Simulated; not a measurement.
# One structure, 4 elements: WO2, WS2, WSe2, Te2W

Plane-wave DFT with scalar-relativistic PAW potentials, cutoff 420 eV, Γ-centred meshes chosen by cell and gap, Gaussian smearing with energies taken to zero width. Every cell was relaxed (cell and atoms) in a run of its own, within the symmetry of its start. Functional: PBE.

All members share space group P6_3/mmc and the same sites; only the element on one set of sites changes (O, S, Se, Te). Members needn't be the stable form of their composition. Energies over the elements, where given, are against the elements' standard states in the same functional (H₂, N₂, O₂ and halogens uncorrected, Hg as a solid). The first member:

Space group P6_3/mmc (No. 194). a = 2.834 Å, b = 2.834 Å, c = 11.731 Å, α = 90.00°, β = 90.00°, γ = 120.00°
```csv
atom,site,symmetry,x,y,z
O,4f,3m.,0.3333,0.6667,0.6447
W,2c,-6m2,0.3333,0.6667,0.2500
```

Task: How do size, gap and binding change down the group?

Result:
| compound | V (Å³/atom) | a (Å) | c (Å) | gap on mesh (eV) | energy over elements (eV/atom) |
| --- | --- | --- | --- | --- | --- |
| WO2 | 13.60 | 2.834 | 11.731 | 1.21 | -1.921 |
| WS2 | 21.81 | 3.188 | 14.871 | 1.63 | -0.833 |
| WSe2 | 23.95 | 3.321 | 15.044 | 1.46 | -0.561 |
| Te2W | 28.26 | 3.559 | 15.463 | 1.01 | -0.068 |

Over the series the volume grows at each step down the group; the gap has no steady trend; binding against the elements weakens. Less electronegative, larger anions gain less from charge transfer and lattice energy, in line with the weaker binding.

Spin-orbit coupling is left out, which matters for the bands of heavy elements. An odd mesh misses points on the zone edge, so a gap read on it can be too wide. Each cell of Te2W, WO2, WS2, WSe2 holds layers, and where no dispersion correction was added their binding is poorly described.

Cost: 9 timed runs behind this needed 3.5 to 70 s of wall time each (median 14 s), on 1 to 10 threads of various AMD EPYC, Arm Neoverse and Intel Xeon processors (where recorded). Launch command of the longest: `dft run input.yaml --threads 1 --pin off --max-ram 2560MiB --backend cpu --events-out ev --progress --plain --runs-dir out`. Some hosts were shared, so the times are rough. The program was a development build.
